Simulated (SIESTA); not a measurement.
ReSe2 under changes of volume

One of the cells (20.683 Å³/atom); the others are scaled copies at fixed shape and fractional positions:

```
CELL_PARAMETERS angstrom
6.60650 0.00000 0.00000
-3.25054 5.88107 0.00000
-1.73319 -1.20207 6.38798
ATOMIC_POSITIONS crystal
Re 0.25260 0.69730 0.50570
Re 0.74740 0.30270 0.49430
Re 0.69620 0.69800 0.50630
Re 0.30380 0.30200 0.49370
Se 0.01070 0.87790 0.29110
Se 0.98930 0.12210 0.70890
Se 0.01700 0.63800 0.77800
Se 0.98300 0.36200 0.22200
Se 0.51250 0.64000 0.77720
Se 0.48750 0.36000 0.22280
Se 0.51070 0.87790 0.29110
Se 0.48930 0.12210 0.70890
```

* Program: SIESTA 5.4.2
* Functional: PBEsol
* Potentials or basis: PseudoDojo 0.4 standard (PBEsol files)
* Basis: DZP (energy shift 0.003 Ry; two zetas on semicore shells)
* Grid cutoff: 800 Ry
* Energy shift: 0.003 Ry
* k mesh: 4 × 4 × 3
* Occupations: fermi-dirac, width 0.05 eV
* Spin: no spin polarisation

```csv
volume (Å³/atom),energy over the lowest point (meV/atom),pressure (GPa),gap on the mesh (eV),largest force (eV/Å)
19.442,135.50,20.7,0.75,6.211
19.856,88.14,16.1,0.74,5.472
20.269,52.03,12.0,0.73,4.797
20.683,?,?,?,?
21.096,9.44,4.8,0.70,3.595
21.510,1.24,1.8,0.69,3.073
21.924,0.00,-0.9,0.67,2.593
```

Q: What does the run at 20.683 Å³/atom give?

A: Energy over the lowest point 26.20 meV/atom; pressure 8.2 GPa; gap on the mesh 0.71 eV; largest force 4.170 eV/Å.

Worked out: A Birch-Murnaghan fit of order 3 (a polynomial in V^(-2/3)) to the other rows has its minimum at 21.78 Å³/atom with B0 = V·E''(V) = 141 GPa and B' = 4.6 at fixed shape and positions, which overstates the stiffness. It gives 26.20 meV/atom at 20.683 Å³/atom, against the run's 26.20, and -dE/dV = 8.2 GPa, against 8.2. A straight line through the other rows of the gap, of slope -0.659 eV per unit of ln V, gives 0.71 eV, against the run's 0.71.

Energies are extrapolated to zero smearing.

Caveats: short orbitals over semicore shells can move pressures by several GPa; spin-orbit coupling is left out, which moves the levels of the heavy elements; an odd mesh through Γ misses points on the zone boundary, where band edges often lie; the basis of atomic orbitals isn't converged, which shifts pressures, moduli and gaps; forces of over 1 eV/Å show positions far from the minimum, so gaps and moduli don't describe the material at rest.

Timing: 7 timed runs behind this (PBEsol single point; inputs of 12 atoms) took 2.9 to 3.4 min of wall time each (median 3.1 min), on one thread of Arm Neoverse V2. Launch command of the longest: `siesta ReSe2.fdf > ReSe2.out 2>&1`. The hosts were shared with other jobs.
